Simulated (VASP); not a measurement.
The system is MgSe.

```
Se Mg
1.0
     0.00000    2.96893    2.96893
     2.96893    0.00000    2.96893
     2.96893    2.96893    0.00000
Se Mg
1 1
Direct
  0.75000 0.75000 0.75000
  0.00000 0.00000 0.00000
```

The cell comes from a database or a generator and needn't be the stable form of this composition.

- Program: VASP 6.6.1
- Task: single point
- Functional: PBE
- Potentials or basis: VASP PAW PBE potentials, release 64 (Se, Mg)
- Cutoff: 900 eV
- k mesh: 8 × 8 × 8
- Occupations: gaussian, width 0.02 eV
- Spin: no spin polarisation

On this cell: pressure 1.3 GPa; largest force zero by symmetry; band gap on the k mesh 2.66 eV, direct.

The same run follows on a disturbed copy (grid = ENCUT=900 k=8x8x8 ISMEAR=0 SIGMA=0.02 PREC=Accurate EDIFF=1e-08 LREAL=False ADDGRID=False LASPH=True; atoms moved at random, drawn with an rms of 0.1 Å):

```
Se Mg
1.0
     0.00000    2.96893    2.96893
     2.96893    0.00000    2.96893
     2.96893    2.96893    0.00000
Se Mg
1 1
Direct
  0.76404 0.72564 0.75810
  0.00996 0.98598 0.99256
```

Task: What does the disturbed cell give?

Result: The energy moves by +4.9 meV/atom; pressure 1.4 GPa; largest force 0.310 eV/Å; band gap on the k mesh 2.58 eV, direct.

Forces in eV/Å, atoms in the order of the input:
```
Se  -0.062 -0.293  0.081
Mg   0.062  0.293 -0.081
```

Stress tensor (GPa, compression positive):
```
 1.43 -0.30  1.05
-0.30  1.34  0.24
 1.05  0.24  1.43
```

Of two timed runs behind this (PBE single point; inputs of 2 atoms), the shorter took 17 s of wall time and the longer 1.9 min, on one MPI rank of Intel Xeon 6975P-C (Granite Rapids). Launch command: `mpirun -np 1 vasp_std > vasp.out`. The hosts were shared with other jobs.
